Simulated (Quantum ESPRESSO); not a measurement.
HoBi, 2 atoms in the cell. The structure is cubic, space group Fm-3m (No. 225). The conventional cell has a = 6.228 Å, b = 6.228 Å, c = 6.228 Å, α = 90.00°, β = 90.00°, γ = 90.00°. Around Bi (site symmetry m-3m) lie 6 Ho at 3.11 Å. Ho (site symmetry m-3m) is surrounded by 6 Bi at 3.11 Å. 

```yaml
Program: Quantum ESPRESSO 7.5
Task: band structure
Functional: PBE
Potentials_or_basis: PseudoDojo 0.4 SR PBE 3plus
Cutoff: 1225 eV
Density_cutoff: 4898 eV
k_mesh: 7 × 7 × 7
Occupations: fermi-dirac, width 0.05 eV
Spin: collinear spin, ferromagnetic start
Starting_moments: "[0.0, 4.0] μB"
Mixing_beta: 0.3
Most_SCF_iterations: 120
SCF_threshold: 4e-10 Ry
```

Potentials or basis: PseudoDojo 0.4 SR PBE 3plus.

Run with:

```bash
$ OMP_NUM_THREADS=1 pw.x -in pw.in > pw.out
$ OMP_NUM_THREADS=1 pw.x -in bands.in > bands.out
```

Hardware: 1 thread of Arm Neoverse V1, with other jobs on the host.

Problem. How long does it take, and how much memory?

Solution. Run time: 7.4 min on 1 thread of Arm Neoverse V1, with other jobs on the host, peak memory 0.3 GiB. Counts: scf iterations 11, k pools 1, bands 23, k points 20, g dense 47183.
